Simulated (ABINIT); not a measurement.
# SnO2 (R-3m) in ABINIT: a series of runs

The runs below take SnO2 through single point, relaxation of cell and atoms, with LDA.

Program: ABINIT 10.8.3 (patched build). These are calculated values, not measurements. Logs are shortened: lines on timing, memory, paths and dates and some standing lists are left out, and cuts for length are marked. The log counts tension as positive stress, the text compression.

## 1. The crystal as given

Symmetry: R-3m, No. 166, trigonal system. The conventional cell has a = 3.234 Å, b = 3.234 Å, c = 14.402 Å, α = 90.00°, β = 90.00°, γ = 120.00°. Around Sn (site symmetry -3m) lie 6 O at 2.13 Å. O (site symmetry 3m) has 3 Sn at 2.13 Å as nearest neighbours.

Measurements of this composition are mostly on another form, of space group No. 136.

## 2. Single point, LDA

File run.abi:

```
# Pseudopotentials
pp_dirpath "./"
pseudos "Sn.upf, O.upf"

# Structure
acell 9.7338951653 9.7338951653 9.7338951653
rprim
     0.3139404091     0.1812535797     0.9319809866
    -0.3139404091     0.1812535797     0.9319809866
     0.0000000000    -0.3625071594     0.9319809866
ntypat 2
znucl 50 8
natom 3
typat 1 2 2
xred
     0.5000000000     0.5000000000     0.5000000000
     0.7628300000     0.7628300000     0.7628300000
     0.2371700000     0.2371700000     0.2371700000

# Plane-wave basis
ecut 35.0

# k points
kptopt 1
ngkpt 8 8 8
nshiftk 1
shiftk 0.0 0.0 0.0

# Exchange and correlation
ixc 7

# Bands and occupations
nband 17
occopt 3
tsmear 0.05 eV

# SCF cycle
nstep 100
tolvrs 1.0e-10

# Output
iomode 3
prtwf 0
prtden 0
prteig 0
prtebands 0
enunit 2
```

Potentials or basis: PseudoDojo NC SR LDA v0.4.1 standard.

The run is started by

```sh
mpirun --bind-to none -np 4 abinit run.abi > log 2>&1
```

run.abo:

```text
.Version 10.8.3 of ABINIT
 Symmetries : space group R-3 m (#166); Bravais hR (rhombohedral)
================================================================================
 Values of the parameters that define the memory need of the present run
     intxc =       0    ionmov =       0      iscf =       7    lmnmax =       6
     lnmax =       6     mgfft =      54  mpssoang =       3    mqgrid =    3001
     natom =       3  nloc_mem =       1    nspden =       1   nspinor =       1
    nsppol =       1      nsym =      12    n1xccc =    2501    ntypat =       2
    occopt =       3   xclevel =       1
       mpw =        2920          nfft =      157464          nkpt =          65
================================================================================
================================================================================

--------------------------------------------------------------------------------
------------- Echo of variables that govern the present computation ------------
--------------------------------------------------------------------------------
 -outvars: echo values of preprocessed input variables --------
            acell      9.7338951653E+00  9.7338951653E+00  9.7338951653E+00 Bohr
              amu      1.18710000E+02  1.59994000E+01
             ecut      3.50000000E+01 Hartree
           enunit           2
                       outvar_i_n : Printing only first  50 k-points.
              ixc           7
                       outvar_i_n : Printing only first  50 k-points.
         kptrlatt        8    0    0      0    8    0      0    0    8
          kptrlen      4.88938085E+01
            natom           3
            nband          17
            ngfft          54      54      54
             nkpt          65
            nstep         100
             nsym          12
           ntypat           2
                       prtocc : prtvol=0, do not print more k-points.
           occopt           3
           prtden           0
        prtebands           0
           prteig           0
            prtwf           0
            rprim      3.1394040910E-01  1.8125357970E-01  9.3198098660E-01
                      -3.1394040910E-01  1.8125357970E-01  9.3198098660E-01
                       0.0000000000E+00 -3.6250715940E-01  9.3198098660E-01
          spgroup         166
           tolvrs      1.00000000E-10
           tsmear      1.83746611E-03 Hartree
            typat      1  2  2
                       outvars : Printing only first  50 k-points.
           xangst      0.0000000000E+00  0.0000000000E+00  7.2008888711E+00
                       8.9370916535E-17 -2.7976963111E-16  1.0986108115E+01
                       6.9731397796E-17 -7.0590855619E-18  3.4156696271E+00
            xcart      0.0000000000E+00  0.0000000000E+00  1.3607707829E+01
                       1.6888655587E-16 -5.2868798114E-16  2.0760735527E+01
                       1.3177324421E-16 -1.3339738411E-17  6.4546801318E+00
             xred      5.0000000000E-01  5.0000000000E-01  5.0000000000E-01
                       7.6283000000E-01  7.6283000000E-01  7.6283000000E-01
                       2.3717000000E-01  2.3717000000E-01  2.3717000000E-01
            znucl       50.00000    8.00000

================================================================================

 chkinp: Checking input parameters for consistency.

================================================================================
== DATASET  1 ==================================================================

--- !DatasetInfo
iteration_state: {dtset: 1, }
dimensions: {natom: 3, nkpt: 65, mband: 17, nsppol: 1, nspinor: 1, nspden: 1, mpw: 2920, }
cutoff_energies: {ecut:  35.0, pawecutdg:  -1.0, }
electrons: {nelect:   2.60000000E+01, charge:   0.00000000E+00, occopt:   3.00000000E+00, tsmear:   1.83746611E-03, }
meta: {optdriver: 0, ionmov: 0, optcell: 0, iscf: 7, paral_kgb: 0, }
...

 Exchange-correlation functional for the present dataset will be:
  LDA: Perdew-Wang 92 LSD fit to Ceperley-Alder data - ixc=7
  J.P.Perdew and Y.Wang, PRB 45, 13244 (1992)

 Real(R)+Recip(G) space primitive vectors, cartesian coordinates (Bohr,Bohr^-1):
 R(1)=  3.0558630  1.7643033  9.0718052  G(1)=  0.1636199  0.0944660  0.0367439
 R(2)= -3.0558630  1.7643033  9.0718052  G(2)= -0.1636199  0.0944660  0.0367439
 R(3)=  0.0000000 -3.5286067  9.0718052  G(3)=  0.0000000 -0.1889320  0.0367439
 Unit cell volume ucvol=  2.9346216E+02 bohr^3
 Angles (23,13,12)=  3.65937182E+01  3.65937182E+01  3.65937182E+01 degrees

 getcut: wavevector=  0.0000  0.0000  0.0000  ngfft=  54  54  54
         ecut(hartree)=     35.000   => boxcut(ratio)=   2.08367

--- Pseudopotential description ------------------------------------------------
- pspini: atom type   1  psp file is ./Sn.upf
12 -1012 2 -1 1608                            pspcod,pspxc,lmax,lloc,mmax
     nproj     2     2     2

- pspini: atom type   2  psp file is ./O.upf
12 -1012 2 -1 926                             pspcod,pspxc,lmax,lloc,mmax
     nproj     2     2     1

   1.17083060E+03                                ecore*ucvol(ha*bohr**3)
--------------------------------------------------------------------------------

================================================================================

--- !BeginCycle
iteration_state: {dtset: 1, }
solver: {iscf: 7, nstep: 100, nline: 4, wfoptalg: 0, }
tolerances: {tolvrs: 1.00E-10, }
...

     iter   Etot(hartree)      deltaE(h)  residm     vres2
 ETOT  1  -111.29951913124    -1.113E+02 2.806E-01 1.705E+03
 ETOT  2  -111.36979243864    -7.027E-02 3.615E-02 1.641E+03
 ETOT  3  -111.59120465025    -2.214E-01 1.556E-02 3.695E+01
 ETOT  4  -111.59508851475    -3.884E-03 7.988E-03 1.217E+00
 ETOT  5  -111.59519402354    -1.055E-04 1.945E-03 1.623E-01
 ETOT  6  -111.59520830786    -1.428E-05 2.021E-03 9.106E-03
 ETOT  7  -111.59520897271    -6.648E-07 9.395E-04 3.229E-05
 ETOT  8  -111.59520897740    -4.695E-09 8.245E-04 2.830E-06
 ETOT  9  -111.59520897766    -2.589E-10 7.511E-04 3.094E-08
 ETOT 10  -111.59520897767    -6.693E-12 4.340E-04 1.112E-09
 ETOT 11  -111.59520897767     2.743E-12 3.258E-04 2.192E-11

 At SCF step   11       vres2   =  2.19E-11 < tolvrs=  1.00E-10 =>converged.

 Cartesian components of stress tensor (hartree/bohr^3)
  sigma(1 1)=  3.66090126E-04  sigma(3 2)=  0.00000000E+00
  sigma(2 2)=  3.66090127E-04  sigma(3 1)=  0.00000000E+00
  sigma(3 3)=  2.94401508E-04  sigma(2 1)=  0.00000000E+00

--- !ResultsGS
iteration_state: {dtset: 1, }
comment   : Summary of ground state results
lattice_vectors:
- [  3.0558630,   1.7643033,   9.0718052, ]
- [ -3.0558630,   1.7643033,   9.0718052, ]
- [  0.0000000,  -3.5286067,   9.0718052, ]
lattice_lengths: [   9.73390,    9.73390,    9.73390, ]
lattice_angles: [ 36.594,  36.594,  36.594, ] # degrees, (23, 13, 12)
lattice_volume:   2.9346216E+02
convergence: {deltae:  2.743E-12, res2:  2.192E-11, residm:  3.258E-04, diffor: null, }
etotal    :  -1.11595209E+02
entropy   :   0.00000000E+00
fermie    :   1.00345022E-01
cartesian_stress_tensor: # hartree/bohr^3
- [  3.66090126E-04,   0.00000000E+00,   0.00000000E+00, ]
- [  0.00000000E+00,   3.66090127E-04,   0.00000000E+00, ]
- [  0.00000000E+00,   0.00000000E+00,   2.94401508E-04, ]
pressure_GPa:  -1.0068E+01
xred      :
- [  5.0000E-01,   5.0000E-01,   5.0000E-01, Sn]
- [  7.6283E-01,   7.6283E-01,   7.6283E-01,  O]
- [  2.3717E-01,   2.3717E-01,   2.3717E-01,  O]
cartesian_forces: # hartree/bohr
- [ -0.00000000E+00,  -8.73986001E-19,  -0.00000000E+00, ]
- [  5.02638029E-18,   6.65211512E-18,   1.28479029E-02, ]
- [ -5.02638029E-18,  -5.77812912E-18,  -1.28479029E-02, ]
force_length_stats: {min:   8.73986001E-19, max:   1.28479029E-02, mean:   8.56526858E-03, }
...

 Integrated electronic density in atomic spheres:
 ------------------------------------------------
 Atom  Sphere_radius  Integrated_density
    1        2.00000         10.46702148
    2        2.00000          6.15023714
    3        2.00000          6.15023714
================================================================================

 ----iterations are completed or convergence reached----

 Mean square residual over all n,k,spin=   14.105E-07; max=  32.576E-05
 reduced coordinates (array xred) for    3 atoms
       0.500000000000      0.500000000000      0.500000000000
       0.762830000000      0.762830000000      0.762830000000
       0.237170000000      0.237170000000      0.237170000000
 rms dE/dt=  9.5166E-02; max dE/dt=  1.1655E-01; dE/dt below (all hartree)
    1       0.000000000000      0.000000000000      0.000000000000
    2      -0.116553672285     -0.116553672285     -0.116553672285
    3       0.116553672285      0.116553672285      0.116553672285

 cartesian coordinates (angstrom) at end:
    1      0.00000000000000     0.00000000000000     7.20088887107334
    2      0.00000000000000    -0.00000000000000    10.98610811504176
    3      0.00000000000000    -0.00000000000000     3.41566962710493

 cartesian forces (hartree/bohr) at end:
    1     -0.00000000000000    -0.00000000000000    -0.00000000000000
    2      0.00000000000000     0.00000000000000     0.01284790286648
    3     -0.00000000000000    -0.00000000000000    -0.01284790286648
 frms,max,avg= 6.0565595E-03 1.2847903E-02   0.000E+00  0.000E+00  0.000E+00 h/b

 cartesian forces (eV/Angstrom) at end:
    1     -0.00000000000000    -0.00000000000000    -0.00000000000000
    2      0.00000000000000     0.00000000000000     0.66066572857766
    3     -0.00000000000000    -0.00000000000000    -0.66066572857766
 frms,max,avg= 3.1144081E-01 6.6066573E-01   0.000E+00  0.000E+00  0.000E+00 e/A
 length scales=  9.733895165300  9.733895165300  9.733895165300 bohr
              =  5.150955491301  5.150955491301  5.150955491301 angstroms
 Fermi (or HOMO) energy (hartree) =   0.10035   Average Vxc (hartree)=  -0.39535
 Eigenvalues (hartree) for nkpt=  65  k points:
 kpt#   1, nband= 17, wtk=  0.00195, kpt=  0.0000  0.0000  0.0000 (reduced coord)
  -0.66645   -0.66159   -0.66159   -0.65322   -0.65322   -0.58659   -0.51608   -0.07963
   0.01692    0.01692    0.03048    0.03048    0.06061    0.12859    0.26693    0.45927
   0.45927
      occupation numbers for kpt#   1
   2.00000    2.00000    2.00000    2.00000    2.00000    2.00000    2.00000    2.00000
   2.00000    2.00000    2.00000    2.00000    2.00000    0.00000    0.00000    0.00000
   0.00000
 prteigrs : prtvol=0 or 1, do not print more k-points.

 Fermi (or HOMO) energy (eV) =   2.73053   Average Vxc (eV)= -10.75797
 Eigenvalues (   eV  ) for nkpt=  65  k points:
 kpt#   1, nband= 17, wtk=  0.00195, kpt=  0.0000  0.0000  0.0000 (reduced coord)
 -18.13501  -18.00285  -18.00285  -17.77503  -17.77503  -15.96182  -14.04331   -2.16673
   0.46052    0.46052    0.82954    0.82954    1.64920    3.49899    7.26343   12.49747
  12.49747
 prteigrs : prtvol=0 or 1, do not print more k-points.

--- !EnergyTerms
iteration_state     : {dtset: 1, }
comment             : Components of total free energy in Hartree
kinetic             :  6.93515222732481E+01
hartree             :  3.32374641434864E+01
xc                  : -2.99760000149407E+01
Ewald energy        : -6.52851045800473E+01
psp_core            :  3.98971576845082E+00
local_psp           : -9.49975376086662E+01
non_local_psp       : -2.79152689591378E+01
internal            : -1.11595208977607E+02
'-kT*entropy'       : -5.85862764195007E-11
total_energy        : -1.11595208977665E+02
total_energy_eV     : -3.03666033469222E+03
band_energy         : -8.97833012326698E+00
...

 Cartesian components of stress tensor (hartree/bohr^3)
  sigma(1 1)=  3.66090126E-04  sigma(3 2)=  0.00000000E+00
  sigma(2 2)=  3.66090127E-04  sigma(3 1)=  0.00000000E+00
  sigma(3 3)=  2.94401508E-04  sigma(2 1)=  0.00000000E+00

-Cartesian components of stress tensor (GPa)         [Pressure= -1.0068E+01 GPa]
- sigma(1 1)=  1.07707434E+01  sigma(3 2)=  0.00000000E+00
- sigma(2 2)=  1.07707434E+01  sigma(3 1)=  0.00000000E+00
- sigma(3 3)=  8.66159140E+00  sigma(2 1)=  0.00000000E+00

== END DATASET(S) ==============================================================
================================================================================

 -outvars: echo values of variables after computation  --------
            acell      9.7338951653E+00  9.7338951653E+00  9.7338951653E+00 Bohr
           etotal     -1.1159520898E+02
            fcart     -0.0000000000E+00 -8.7398600081E-19 -0.0000000000E+00
                       5.0263802877E-18  6.6521151210E-18  1.2847902866E-02
                      -5.0263802877E-18 -5.7781291201E-18 -1.2847902866E-02
            rprim      3.1394040910E-01  1.8125357970E-01  9.3198098660E-01
                      -3.1394040910E-01  1.8125357970E-01  9.3198098660E-01
                       0.0000000000E+00 -3.6250715940E-01  9.3198098660E-01
           strten      3.6609012631E-04  3.6609012683E-04  2.9440150780E-04
                       0.0000000000E+00  0.0000000000E+00  0.0000000000E+00
           xangst      0.0000000000E+00  0.0000000000E+00  7.2008888711E+00
                       8.9370916535E-17 -2.7976963111E-16  1.0986108115E+01
                       6.9731397796E-17 -7.0590855619E-18  3.4156696271E+00
             xred      5.0000000000E-01  5.0000000000E-01  5.0000000000E-01
                       7.6283000000E-01  7.6283000000E-01  7.6283000000E-01
                       2.3717000000E-01  2.3717000000E-01  2.3717000000E-01
 Calculation completed.
```

It took 25 s on 4 MPI ranks of AMD EPYC 9R45 (Zen 5), shared host; peak memory 0.4 GiB.

Results:

| Item | Value |
| --- | --- |
| Free energy | -3036.6603 eV |
| Largest force | 0.661 eV/Å |
| Band gap on the k mesh | 1.75 eV, indirect (least direct gap 1.85 eV) |
| Valence electrons inside the program's atomic spheres | Sn 10.47; O 6.15 |

Forces in eV/Å, atoms in the order of the input:
```
Sn   0.000  0.000  0.000
O    0.000  0.000  0.661
O    0.000  0.000 -0.661
```

Caveat: the cutoff is too short for stress, so the log's stress isn't used; spin-orbit coupling is left out, which moves the levels of the heavy elements.

## 3. Relaxation of cell and atoms, LDA

File run.abi:

```
# Pseudopotentials
pp_dirpath "./"
pseudos "Sn.upf, O.upf"

# Structure
acell 3*1.0
rprim
     3.0558630302     1.7643033431     9.0718052197
    -3.0558630302     1.7643033431     9.0718052197
     0.0000000000    -3.5286066862     9.0718052197
ntypat 2
znucl 50 8
natom 3
typat 1 2 2
chkprim 0
chksymtnons 0
tolsym 1.0e-6
xred
            1/2            1/2            1/2
   0.7628300000   0.7628300000   0.7628300000
   0.2371700000   0.2371700000   0.2371700000

# Plane-wave basis
ecut 1142.878222 eV
ecutsm 0.5

# k points
kptopt 1
ngkpt 8 8 8
nshiftk 1
shiftk 0.0 0.0 0.0

# Exchange and correlation
ixc 7

# Bands and occupations
nband 17
occopt 3
tsmear 0.05 eV

# SCF cycle
nstep 80
tolvrs 1.0e-12

# Output
iomode 3
prteig 0
prtebands 0
prtwf 0
prtden 0

# Relaxation
ionmov 2
optcell 2
ntime 50
tolmxf 2.0e-5
dilatmx 1.08
```

Potentials or basis: PseudoDojo NC SR LDA v0.4.1 standard.

The run is started by

```sh
mpirun --bind-to none -np 4 abinit run.abi > log 2>&1
```

Run time: 15 min. Hardware: 4 MPI ranks of Intel Xeon 6975P-C (Granite Rapids), shared host; peak memory 0.56 GiB.

It converged, with:

| Quantity | Value |
| --- | --- |
| Free energy | -3036.8252 eV |
| Relaxed volume | 12.11 Å³/atom |
| Relaxed cell | a = 4.461 Å, b = 4.461 Å, c = 4.461 Å, α = 42.25°, β = 42.25°, γ = 42.25° |
| Space group after relaxing (to 0.05 Å) | R-3m (No. 166) |
| Energy gained by relaxing | 44.3 meV/atom |
| Ionic steps | 15 |
| Pressure after relaxing | 0.0 GPa |
| Band gap on the k mesh | 1.45 eV, direct |

The path:
```csv
step,energy change (eV),largest force (eV/Å),pressure (GPa),volume (Å³)
1,0.0000,0.6558,-8.70,43.49
2,-0.0543,0.2982,-4.43,42.34
3,-0.0707,0.0891,0.18,41.24
4,-0.0718,0.0770,-0.13,41.26
5,-0.0804,0.1002,-1.59,40.98
6,-0.0871,0.2047,-1.90,40.35
7,-0.0950,0.3789,-1.35,39.18
8,-0.1015,0.5269,-0.12,37.78
9,-0.1071,0.5686,1.41,36.42
10,-0.1178,0.4124,2.20,35.61
11,-0.1325,0.0020,0.49,36.05
12,-0.1328,0.0068,0.07,36.31
13,-0.1328,0.0036,0.03,36.32
14,-0.1328,0.0016,0.02,36.31
15,-0.1328,0.0002,0.00,36.32
```

Final structure:
```
CELL_PARAMETERS angstrom
1.60760 0.92815 4.05638
-1.60760 0.92815 4.05638
0.00000 -1.85630 4.05638
ATOMIC_POSITIONS crystal
Sn 0.50000 0.50000 0.50000
O 0.75457 0.75457 0.75457
O 0.24543 0.24543 0.24543
```

Caveat: the volume moved by over 15 %; spin-orbit coupling is left out, which moves the levels of the heavy elements.
